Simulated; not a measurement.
# InP (F-43m): further runs, part 2 of 2

Earlier steps stand in the parts before.

## Step 3: Single point, rPW86-PBE+rVV10, 23.66 Å³/atom (volume scaled by 0.94)

The input, input.yaml:

```yaml
crystal:
  lattice:
    - [0.0, 2.8706770916, 2.8706770916]
    - [2.8706770916, 0.0, 2.8706770916]
    - [2.8706770916, 2.8706770916, 0.0]
  atoms:
    - { symbol: In, position: [0.0, 0.0, 0.0] }
    - { symbol: P, position: [0.75, 0.75, 0.75] }
hamiltonian:
  xc: { exchange: rpw86, correlation: pbe }
  pseudopotentials: { kind: paw }
  dispersion: rvv10
kpoints:
  mp_grid: { grid: [8, 8, 8] }
scf:
  occupations: { method: fermi_dirac, width: 0.05 }
output:
  forces: true
  stress: true
  eigenvalues: true
```

Potentials or basis: built-in PAW.

Command:

```bash
$ dft run input.yaml --threads 2 --pin off --max-ram 5120MiB --backend cpu --events-out ev --progress --plain --runs-dir out
```

The program printed:

```text
Warning: RAYON_NUM_THREADS=2 ignored (pool sized by the plan → 2); use --threads N
Engine: dft, x86_64-unknown-linux-gnu
Pseudopotentials: kind: paw
Pseudopotential: In, paw, valence charge 13, recommended cutoff 420 eV (normal), In.paw
Pseudopotential: P, paw, valence charge 5, recommended cutoff 420 eV (normal), P.paw
Functional definition: unnamed
  exchange = rpw86_x
  correlation = pbe_c + rvv10(6.3, 0.0093)
Crystal: 2 atoms, lattice volume = 47.313 Å³
Basis set: ecut = 420 eV, 941 PW (Γ), exchange–correlation on 64×64×64 points (8 copies of the dense FFT grid, shifted against one another)
Bands: 13, of which v1, the nominal top of the filled ones, is band 9 counted from 1 (8 counted from 0)
Symmetry: 24 space group operations
Space group: F-43m (ITA 216), of the structure as read, at distance tolerance 3.6e-5 Å
k-points: 29 of 512 (time reversal used)
Non-local potential: In, projectors of the file, l = 0: 2, l = 1: 2, l = 2: 2, l = 3: 2
Non-local potential: P, projectors of the file, l = 0: 2, l = 1: 2, l = 2: 2
PAW form: soft (Blöchl's): semilocal exchange-correlation on the pseudo side does not see the compensation charge
rVV10 density: all electrons in the spheres
PAW frozen core: In, regenerated for the run's functional, and the local potential with it (the file was generated under x = pbe(κ = 0.804, μ = 0.2195149727645171), c = pbe(β = 0.06672455060314922))
PAW frozen core: P, regenerated for the run's functional, and the local potential with it (the file was generated under x = pbe(κ = 0.804, μ = 0.2195149727645171), c = pbe(β = 0.06672455060314922))
PAW one-centre angular grid: In, 590 points (default); XC on 96 Gauss nodes
PAW one-centre angular grid: P, 110 points (default); XC on 64 Gauss nodes
Initial density: superposition of atomic densities (neutral atoms: chi_scale 0, normalization atom), corrected by the library's trained network
Initial wavefunctions: pseudopotential atomic-orbital guess
Functional: x = rpw86, c = pbe(β = 0.06672455060314922) + rvv10(b = 6.3, C = 0.0093)
SCF iter   1: F=—  HF=-6409.105728 eV  |F-HF|=—  |Δ(HF+E_count)|=         —  Δρ=3.43e-3  dr2=4.60e-3  ethr=1.77e-3  ⟨swp⟩=6.5  Hψ=2559  notcnv=0
preconditioner: auto → none  [insulator: Δε(μ)=0.882 eV  Ē_g=14.858 eV  σ=0.050 eV  W_gap=1.00  n_scr=14 (ndim 8)  ℏωp=22.9 eV  f_vac=0.012  D(μ)=0.00/eV (n_scr^D=0)  ε∞_Penn≈3.4]
SCF iter   2: F=—  HF=-6409.102030 eV  |F-HF|=—  |Δ(HF+E_count)|=   3.70e-3  Δρ=1.54e-3  dr2=7.76e-4  ethr=2.56e-5  ⟨swp⟩=2.6  Hψ=940  notcnv=0
SCF iter   3: F=—  HF=-6409.101873 eV  |F-HF|=—  |Δ(HF+E_count)|=   1.57e-4  Δρ=4.34e-4  dr2=7.33e-5  ethr=4.31e-6  ⟨swp⟩=2.0  Hψ=582  notcnv=0
SCF iter   4: F=—  HF=-6409.101842 eV  |F-HF|=—  |Δ(HF+E_count)|=   3.09e-5  Δρ=1.53e-4  dr2=1.06e-5  ethr=4.07e-7  ⟨swp⟩=2.0  Hψ=641  notcnv=0
SCF iter   5: F=—  HF=-6409.101840 eV  |F-HF|=—  |Δ(HF+E_count)|=   2.84e-6  Δρ=5.20e-5  dr2=9.87e-7  ethr=5.90e-8  ⟨swp⟩=3.0  Hψ=699  notcnv=0
SCF iter   6: F=-6409.101839 eV  HF=-6409.101839 eV  |F-HF|=1.60e-8  |Δ(HF+E_count)|=   2.34e-7  Δρ=1.04e-5  dr2=2.76e-8  ethr=5.56e-10  ⟨swp⟩=5.0  Hψ=2025  notcnv=0
SCF 1 converged in 6 iterations: F = -6409.101839 eV  dr2 = 2.76e-8
SCF converged after 6 iterations
Free energy (F): -6409.101839 eV
Harris-Foulkes:  -6409.101839 eV  (|F-HF|=1.60e-8)
Internal energy: -6409.101838 eV  (E = F + TS)
E sigma→0 (E₀):  -6409.101839 eV
Entropy (-TS):   -0.000001 eV (-0.000 meV/atom)
Fermi energy:    8.318534 eV
--- Per-component energies (eV) ---
  E_band       = -39.416056
  E_kinetic    = 316.138072
  E_local      = -1356.402548  (includes V_loc(G=0)·N_el)
  E_nonlocal   = 398.389707
  E_hartree    = 537.049248
  E_xc         = -274.522983
  E_vxc        = -160.704836  (∫ρ·V_xc dr)
  E_paw        = -4783.373682  (= ΣΔE_a)
  E_vpaw       = -310.938382  (= ΣTr[D̂ρ^β])
  E_aug_tail   = 0.000022  (compensation charges beyond the density's cutoff)
  E_ewald      = -1246.146996
  E_core_change = -0.232678  (= ΣΔE_core)
  E_smearing   = -0.000001  (= −TS)
  E_closure    = 0.000000  (closes the sum)
  Σ components = -6409.101839   (vs F -6409.101839, Δ=0.00e0)
--- Forces (eV/Å), atoms counted from 1 ---
  atom   1  In    -0.00000000     0.00000000     0.00000000
  atom   2  P      0.00000000     0.00000000    -0.00000000
  max |Σ_I F_I| component: 3.70e-17 eV/Å
--- Stress (GPa, compression-positive) ---
        9.515390       0.000000      -0.000000
        0.000000       9.515390       0.000000
       -0.000000       0.000000       9.515390
  P = ⅓ Tr σ = 9.5154 GPa (95.154 kbar)
--- Band table (eV; the first three rows and the last of 29) ---
  k-point 0: bands = ["-6.4335", "-6.4335", "-6.4335", "-6.2481", "-6.2481", "-4.1549", "7.8401", "7.8401", "7.8401", "8.7370", "11.9049", "11.9049", "11.9049"]
  k-point 1: bands = ["-6.4600", "-6.4242", "-6.4242", "-6.2480", "-6.2480", "-3.9566", "6.2682", "7.6330", "7.6330", "9.6351", "12.0850", "12.2036", "12.2036"]
  k-point 2: bands = ["-6.5184", "-6.4046", "-6.4046", "-6.2450", "-6.2450", "-3.4032", "4.2410", "7.2250", "7.2250", "9.7204", "12.6444", "12.6444", "13.2322"]
  k-point 28: bands = ["-6.6284", "-6.3592", "-6.3158", "-6.2742", "-6.2300", "-1.3884", "1.9574", "4.6085", "4.6217", "12.0619", "12.4346", "13.4980", "13.9584"]
```

Wall time 1.7 s (2 threads of AMD EPYC 7B13 (Zen 3), shared host); peak memory 0.41 GiB.

Results:

```
Free energy            : -6409.1018 eV
Pressure               : 9.5 GPa
Band gap on the k mesh : 0.90 eV, direct
```

Caveat: spin-orbit coupling is left out, which moves the levels of the heavy elements; the PAW data sets come from PBE, with cores solved anew for the run's functional, which leaves a small shift of forces and pressure.

## Step 4: Single point, rPW86-PBE+rVV10, 24.16 Å³/atom (volume scaled by 0.96)

Changes to input.yaml since step 3:

```diff
@@ -2,5 +2,5 @@
   lattice:
-    - [0.0, 2.8706770916, 2.8706770916]
-    - [2.8706770916, 0.0, 2.8706770916]
-    - [2.8706770916, 2.8706770916, 0.0]
+    - [0.0, 2.8908937935, 2.8908937935]
+    - [2.8908937935, 0.0, 2.8908937935]
+    - [2.8908937935, 2.8908937935, 0.0]
   atoms:
```

Command:

```bash
$ dft run input.yaml --threads 2 --pin off --max-ram 5120MiB --backend cpu --events-out ev --progress --plain --runs-dir out
```

Run time: 1.8 s. Hardware: 2 threads of AMD EPYC 7B13 (Zen 3), shared host; peak memory 0.41 GiB.

It converged, with:

| Item | Value |
| --- | --- |
| Free energy | -6409.1552 eV |
| Pressure | 7.5 GPa |
| Band gap on the k mesh | 0.78 eV, direct |

Caveat: spin-orbit coupling is left out, which moves the levels of the heavy elements; the PAW data sets come from PBE, with cores solved anew for the run's functional, which leaves a small shift of forces and pressure.

## Step 5: Single point, rPW86-PBE+rVV10, 24.66 Å³/atom (volume scaled by 0.98)

Changes to input.yaml since step 4:

```diff
@@ -2,5 +2,5 @@
   lattice:
-    - [0.0, 2.8908937935, 2.8908937935]
-    - [2.8908937935, 0.0, 2.8908937935]
-    - [2.8908937935, 2.8908937935, 0.0]
+    - [0.0, 2.9108316221, 2.9108316221]
+    - [2.9108316221, 0.0, 2.9108316221]
+    - [2.9108316221, 2.9108316221, 0.0]
   atoms:
```

Command:

```bash
$ dft run input.yaml --threads 2 --pin off --max-ram 5120MiB --backend cpu --events-out ev --progress --plain --runs-dir out
```

It took 1.7 s on 2 threads of AMD EPYC 7B13 (Zen 3), shared host; peak memory 0.41 GiB.

It converged, with:

```
Free energy            : -6409.1965 eV
Pressure               : 5.7 GPa
Band gap on the k mesh : 0.66 eV, direct
```

Caveat: spin-orbit coupling is left out, which moves the levels of the heavy elements; the PAW data sets come from PBE, with cores solved anew for the run's functional, which leaves a small shift of forces and pressure.

## Step 6: Single point, rPW86-PBE+rVV10, 25.17 Å³/atom

Changes to input.yaml since step 5:

```diff
@@ -2,5 +2,5 @@
   lattice:
-    - [0.0, 2.9108316221, 2.9108316221]
-    - [2.9108316221, 0.0, 2.9108316221]
-    - [2.9108316221, 2.9108316221, 0.0]
+    - [0.0, 2.9305, 2.9305]
+    - [2.9305, 0.0, 2.9305]
+    - [2.9305, 2.9305, 0.0]
   atoms:
@@ -20 +20,5 @@
   eigenvalues: true
+  write_density: true
+  write_potential: true
+  elf: true
+  volumetric_format: npy
```

Potentials or basis: built-in PAW.

Command:

```bash
$ dft run input.yaml --threads 2 --pin off --max-ram 5120MiB --backend cpu --events-out ev --progress --plain --runs-dir out
```

It took 1.9 s on 2 threads of AMD EPYC 7B13 (Zen 3), shared host; peak memory 0.42 GiB.

Results (log left out):

```yaml
Free_energy: -6409.2270 eV
Pressure: 4.1 GPa
Band_gap_on_the_k_mesh: 0.55 eV, direct
```

Caveat: spin-orbit coupling is left out, which moves the levels of the heavy elements; the PAW data sets come from PBE, with cores solved anew for the run's functional, which leaves a small shift of forces and pressure.

## Step 7: Single point, rPW86-PBE+rVV10, 25.67 Å³/atom (volume scaled by 1.02)

Changes to input.yaml since step 6:

```diff
@@ -2,5 +2,5 @@
   lattice:
-    - [0.0, 2.9305, 2.9305]
-    - [2.9305, 0.0, 2.9305]
-    - [2.9305, 2.9305, 0.0]
+    - [0.0, 2.9499078504, 2.9499078504]
+    - [2.9499078504, 0.0, 2.9499078504]
+    - [2.9499078504, 2.9499078504, 0.0]
   atoms:
@@ -20,5 +20 @@
   eigenvalues: true
-  write_density: true
-  write_potential: true
-  elf: true
-  volumetric_format: npy
```

Command:

```bash
$ dft run input.yaml --threads 2 --pin off --max-ram 5120MiB --backend cpu --events-out ev --progress --plain --runs-dir out
```

Run time: 1.8 s. Hardware: 2 threads of AMD EPYC 7B13 (Zen 3), shared host; peak memory 0.4 GiB.

It converged, with:

* Free energy: -6409.2477 eV
* Pressure: 2.6 GPa
* Band gap on the k mesh: 0.44 eV, direct

Caveat: spin-orbit coupling is left out, which moves the levels of the heavy elements; the PAW data sets come from PBE, with cores solved anew for the run's functional, which leaves a small shift of forces and pressure.

## Step 8: Single point, rPW86-PBE+rVV10, 26.17 Å³/atom (volume scaled by 1.04)

Changes to input.yaml since step 7:

```diff
@@ -2,5 +2,5 @@
   lattice:
-    - [0.0, 2.9499078504, 2.9499078504]
-    - [2.9499078504, 0.0, 2.9499078504]
-    - [2.9499078504, 2.9499078504, 0.0]
+    - [0.0, 2.9690636329, 2.9690636329]
+    - [2.9690636329, 0.0, 2.9690636329]
+    - [2.9690636329, 2.9690636329, 0.0]
   atoms:
```

Command:

```bash
$ dft run input.yaml --threads 2 --pin off --max-ram 5120MiB --backend cpu --events-out ev --progress --plain --runs-dir out
```

Run time: 1.6 s. Hardware: 2 threads of AMD EPYC 7B13 (Zen 3), shared host; peak memory 0.42 GiB.

It converged, with:

| Property | Result |
| --- | --- |
| Free energy | -6409.2598 eV |
| Pressure | 1.3 GPa |
| Band gap on the k mesh | 0.33 eV, direct |

Caveat: spin-orbit coupling is left out, which moves the levels of the heavy elements; the PAW data sets come from PBE, with cores solved anew for the run's functional, which leaves a small shift of forces and pressure.

## Step 9: Single point, rPW86-PBE+rVV10, 26.68 Å³/atom (volume scaled by 1.06)

Changes to input.yaml since step 8:

```diff
@@ -2,5 +2,5 @@
   lattice:
-    - [0.0, 2.9690636329, 2.9690636329]
-    - [2.9690636329, 0.0, 2.9690636329]
-    - [2.9690636329, 2.9690636329, 0.0]
+    - [0.0, 2.9879753761, 2.9879753761]
+    - [2.9879753761, 0.0, 2.9879753761]
+    - [2.9879753761, 2.9879753761, 0.0]
   atoms:
@@ -20 +20,5 @@
   eigenvalues: true
+  write_density: true
+  write_potential: true
+  elf: true
+  volumetric_format: npy
```

Potentials or basis: built-in PAW.

Command:

```bash
$ dft run input.yaml --threads 2 --pin off --max-ram 5120MiB --backend cpu --events-out ev --progress --plain --runs-dir out
```

Run time: 1.9 s. Hardware: 2 threads of AMD EPYC 7B13 (Zen 3), shared host; peak memory 0.42 GiB.

It converged, with:

```
Free energy            : -6409.2641 eV
Pressure               : 0.1 GPa
Band gap on the k mesh : 0.23 eV, direct
```

Caveat: spin-orbit coupling is left out, which moves the levels of the heavy elements; the PAW data sets come from PBE, with cores solved anew for the run's functional, which leaves a small shift of forces and pressure.

## Step 10: Equation of state, rPW86-PBE+rVV10

This step only gathers the single runs of the series.

Results:

* Equilibrium volume: 26.72 Å³/atom (rough: see the caveat)
* Bulk modulus: 59 GPa (rough)

Energy against volume, from the lowest point:
```csv
volume (Å³/atom),energy (meV/atom)
23.657,81.11
24.160,54.44
24.663,33.79
25.167,18.55
25.670,8.16
26.173,2.12
26.677,0.00
```

Caveat: the potentials were made for another functional, which shifts forces and pressure; the minimum lies near or beyond the end of the volumes run.

## Step 11: How close it comes

Step 2. A measured gap of InP is 1.4236 eV (direct; 1.6 K; a printed reference work, data compilation); the calculated 1.16 eV misses it by -0.26 eV. Spin-orbit coupling on In is left out. The value is that of r2SCAN, without temperature or zero-point motion.
